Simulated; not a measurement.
BeTe: PBE and r2SCAN

```yaml
crystal:
  lattice:
    - [0.00000, 2.76792, 2.76792]
    - [2.76792, 0.00000, 2.76792]
    - [2.76792, 2.76792, 0.00000]
  atoms:
    - { symbol: Be, position: [0.00000, 0.00000, 0.00000] }
    - { symbol: Te, position: [0.25000, 0.25000, 0.25000] }
```

First run. Computed with plane-wave PAW DFT: PBE, 420 eV cutoff, 8×8×8 Γ-centred mesh, fermi-dirac occupations of width 0.086 eV. Spin: none.

Second run. Computed with plane-wave PAW DFT: r2SCAN, 500 eV cutoff, 8×8×8 Γ-centred mesh, gaussian occupations of width 0.089 eV. Spin: none. Both are single points on the same atoms.

Q: How do the results differ?

A: The two runs give:

```json
{"quantity": "gap over mesh and path (eV)", "PBE": "1.86", "r2SCAN": "2.21"}
{"quantity": "pressure (GPa)", "PBE": "4.4", "r2SCAN": "4.4"}
{"quantity": "formation energy (eV/atom)", "PBE": "-0.341", "r2SCAN": "-0.446"}
{"quantity": "Bader charge of Be (e)", "PBE": "+1.48", "r2SCAN": "+1.55"}
{"quantity": "Bader charge of Te (e)", "PBE": "-1.48", "r2SCAN": "-1.55"}
```

The gap opens by 0.35 eV. The second level makes the bonding more ionic: Be goes from +1.48 to +1.55 e.

Origin of the cell: a database entry at a slightly scaled volume.

Caveats: first run, no spin-orbit coupling, which can shift this gap by tenths of an eV; second run, no spin-orbit coupling, which can shift this gap by tenths of an eV; the cell is not relaxed; formation energies are at zero smearing against the elements' usual phases under the same functional, gases as free molecules; pressure is positive in compression.

Of two timed runs behind this (inputs of 2 atoms), the shorter needed 19 s of wall time and the longer 26 s, on one thread (processor not recorded). The program was a development build.
